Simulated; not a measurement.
# Zr under changes of volume

One of the cells (23.719 Å³/atom); the others are scaled copies at fixed shape and fractional positions:

```
Zr
1.0
    -1.81000    1.81000    1.81000
     1.81000   -1.81000    1.81000
     1.81000    1.81000   -1.81000
Zr
1
Direct
  0.00000 0.00000 0.00000
```

This isn't the form of Zr at room conditions, which is hcp.

- Program: an electronic-structure code
- Functional: PBE0
- Potentials or basis: built-in PAW
- Cutoff: 420 eV (not typed: the program's choice for these potentials)
- k mesh: 6 × 6 × 6
- Occupations: fermi-dirac, width 0.05 eV
- Spin: no spin polarisation

| volume (Å³/atom) | energy over the lowest point (meV/atom) | pressure (GPa) |
| --- | --- | --- |
| 22.296 | 0.00 | 0.7 |
| 22.770 | ? | ? |
| 23.245 | 8.43 | -3.3 |
| 23.719 | 11.88 | -3.5 |
| 24.193 | 24.94 | -5.2 |
| 24.668 | 42.82 | -6.7 |
| 25.142 | 65.12 | -8.1 |

Problem. What does the run at 22.770 Å³/atom give?

Solution. Energy over the lowest point 1.13 meV/atom; pressure -1.4 GPa.

The energies don't lie on one smooth curve, so no fit is given. The run at 23.245 Å³/atom lies farthest off, from a change of basis, grid or state.

Energies are extrapolated to zero smearing.

Caveats: all runs use coarse meshes; the PAW data sets come from PBE, with cores solved anew for the run's functional, which leaves a small shift of forces and pressure; the thresholds are loose for stress.

Cost: 7 timed runs behind this (PBE0 single point) took 7.4 to 9.4 s of wall time each (median 7.6 s), on 2 threads of Arm Neoverse V2. Launch command: `dft run input.yaml --threads 2 --pin off --max-ram 5632MiB --backend cpu --events-out ev --progress --plain --runs-dir out`. The hosts were shared with other jobs. The program was a development build.
